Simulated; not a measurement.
TiAu:

```
Au Ti
1.0
     4.61507    0.00000    0.00000
     0.00000    2.95519    0.00000
     0.00000    0.00000    4.94751
Au Ti
2 2
Direct
  0.75000 0.50000 0.67589
  0.25000 0.50000 0.32411
  0.75000 0.00000 0.17981
  0.25000 0.00000 0.82019
```

The cell is a database's computed one.

Base run:

- Program: an electronic-structure code
- Functional: PBEsol
- Potentials or basis: all-electron LAPW, scalar-relativistic
- Cutoff: 229 eV
- Density cutoff: 917 eV
- Basis error allowed: 0.002 eV/atom
- k mesh: 4 × 7 × 4
- Occupations: fermi-dirac, width 0.05 eV
- Spin: no spin polarisation

Its results: pressure -5.7 GPa; largest force 0.346 eV/Å.

The run is repeated on the same cell with these changes: potentials or basis from all-electron LAPW, scalar-relativistic to all-electron LAPW, relativistic spinors; spin from no spin polarisation to spin-orbit coupling, no magnetisation. What comes out?

Pressure -6.7 GPa; largest force 0.367 eV/Å.

Caveats: the k mesh is thin for a metal, which can move the energy by tens of meV per atom.

Not every run made on this cell is shown here.

Wall-clock times with 4 atoms in the input: PBEsol band structure, 41 s; PBEsol band structure with spin-orbit coupling, 7.6 min. They ran on 2 threads of Arm Neoverse V2. This isn't a like-for-like benchmark. The hosts were shared, and the program was a development build.
